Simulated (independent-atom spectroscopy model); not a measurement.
Ta₂GaC: X-ray fluorescence

Material: Ta₂GaC, density 12.957 g/cm³ (from a DFT-relaxed cell). Simulated primary fluorescence of a thick homogeneous sample (Sherman equation, xraylib cascade cross sections); no secondary enhancement or detector response. Only a fixed set of main lines is modelled (Kα, Kβ; from Sc Lℓ, Lη, Lα, Lβ1-4,6,15, Lγ1-3; from Gd Mα and Mβ, which are rough), and Siegbahn partners within 80 eV are merged at their weighted mean. Lines under 1 keV or 0.3 % are left out.

Conditions: 40 keV photons, incidence 90°, take-off 30° from the surface.

```
energy (keV)  assignment  relative intensity  depth (μm)
       1.709    Ta Mα1,2                 1.8        0.25
       1.766       Ta Mβ                0.43        0.17
       7.173       Ta Lℓ                 3.4         2.0
       8.140    Ta Lα1,2               100.0         2.7
       8.428       Ta Lη                 1.9         3.0
       9.213      Ta Lβ4                25.8         3.7
       9.243    Ga Kα1,2                78.8         3.7
       9.316      Ta Lβ6                 1.5         3.8
       9.343      Ta Lβ1                92.7         3.8
       9.488      Ta Lβ3                35.2         4.0
       9.651   Ta Lβ2,15                26.6         4.1
      10.263    Ga Kβ1,3                 6.0         2.0
      10.895      Ta Lγ1                 9.1         2.0
      11.251    Ta Lγ2,3                 6.8         1.7
```

The depth is the 1/e sampling depth of each line in this geometry.

No peak is listed for C: its lines are not excited, lie outside the range or fall under the cut.
